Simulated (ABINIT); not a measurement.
A calculation with ABINIT 10.8.3 (patched build) of K2Se (native input, structure typed inline):

File run.abi:

```
# Pseudopotentials
pp_dirpath "./"
pseudos "Se.GGA_PBE-JTH.xml, K.GGA_PBE-JTH.xml"

# Structure
acell 10.2569640955 10.2569640955 10.2569640955
rprim
     0.0000000000     0.7071067812     0.7071067812
     0.7071067812     0.0000000000     0.7071067812
     0.7071067812     0.7071067812     0.0000000000
ntypat 2
znucl 34 19
natom 3
typat 1 2 2
xred
     0.0000000000     0.0000000000     0.0000000000
     0.7500000000     0.7500000000     0.7500000000
     0.2500000000     0.2500000000     0.2500000000

# Plane-wave basis
ecut 16.0
pawecutdg 32.0

# k points
kptopt 1
ngkpt 6 6 6
nshiftk 1
shiftk 0.0 0.0 0.0

# Exchange and correlation
ixc 11

# Bands and occupations
nband 16
occopt 3
tsmear 0.00183747

# SCF cycle
nstep 100
tolvrs 1.0e-9

# Output
iomode 3
prtwf 0
prtden 0
prteig 0
prtebands 0
```

Potentials or basis: JTH PAW PBE v2.0.

Run with:

```sh
$ abinit run.abi > log 2>&1
```

Question: Write the same calculation in another form: ASE script, structure typed inline.

Answer: As run:

File run.py:

```python
import json, os
import numpy as np
from ase.units import GPa
from ase.calculators.abinit import Abinit, AbinitProfile
from ase import Atoms

atoms = Atoms(['Se', 'K', 'K'],
              cell=[[0.0, 3.838, 3.838], [3.838, 0.0, 3.838], [3.838, 3.838, 0.0]],
              scaled_positions=[[0.0, 0.0, 0.0], [0.75, 0.75, 0.75], [0.25, 0.25, 0.25]],
              pbc=True)

profile = AbinitProfile(command='abinit', pp_paths=[os.path.abspath('pseudos')])
params = dict(
    pps='pawxml', xc='PBE',
    ecut=435.3822,
    pawecutdg=870.7644,
    kptopt=1,
    ngkpt=[6, 6, 6],
    nshiftk=1,
    shiftk=[0.0, 0.0, 0.0],
    ixc=11,
    nband=16,
    occopt=3,
    tsmear=0.05,
    nstep=100,
    tolvrs=1e-09,
    prtwf=0,
    prtden=0,
)

atoms.calc = Abinit(profile=profile, directory='run', **params)
energy = atoms.get_potential_energy()
forces = atoms.get_forces()
stress = atoms.get_stress()
print(f'energy {energy:.6f} eV')
print('forces (eV/A)')
print(np.round(forces, 5))
print('stress (GPa, Voigt, tension positive)', np.round(stress / GPa, 4))
json.dump(dict(energy=energy, forces=forces.tolist(), stress=stress.tolist(), cell=atoms.cell.tolist(), frac=atoms.get_scaled_positions(wrap=False).tolist()), open('results.json', 'w'))
```

Potentials or basis: JTH PAW PBE v2.0.

Command:

```sh
$ python run.py
```

Both were run:

|  | native input, structure typed inline | ASE script, structure typed inline |
| --- | --- | --- |
| Pressure | 0.4 GPa | 0.4 GPa |
| Band gap on the k mesh | 2.16 eV, indirect (least direct gap 2.29 eV) | 2.16 eV, indirect (least direct gap 2.29 eV) |
| Valence electrons inside the program's atomic spheres | Se 3.96; K 7.17 | Se 3.96; K 7.17 |

Keys that steer only the numerical path or the files written may differ.

Of two timed runs behind this (PBE single point; inputs of 3 atoms), the shorter took 28 s of wall time and the longer 29 s, on one thread of Arm Neoverse V1. The hosts were shared, so the times are rough.
